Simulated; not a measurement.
Computed with an electronic-structure code, DFT PBE, scalar-relativistic, plane waves, PAW.

Settings: cutoff 420 eV, Γ-centred mesh 12×12×10 on the computed 2-atom cell, Gaussian smearing of 0.10 eV; no spin polarisation.

Structure with the computed forces (eV/Å) in the last three columns:

```xyz
2
Lattice="3.1347 0.0000 0.0000 0.0000 3.1347 0.0000 0.0000 0.0000 3.4280" Properties=species:S:1:pos:R:3:forces:R:3 pbc="T T T" pressure_GPa=8.39
Mg    1.5674    1.5674    1.8192    0.0000    0.0000   -0.8980
Au    0.0000    0.0000   -0.1052    0.0000    0.0000    0.8980
```

Stress tensor (GPa, compression positive):

```
9.52 0.00 0.00
0.00 9.52 0.00
0.00 0.00 6.15
```

Spin–orbit coupling is left out, which can shift energies with elements as heavy as these.

Cost: the PBE single point behind this (2 atoms in its input) needed 9.5 s on one thread (processor not recorded). The program was a development build.
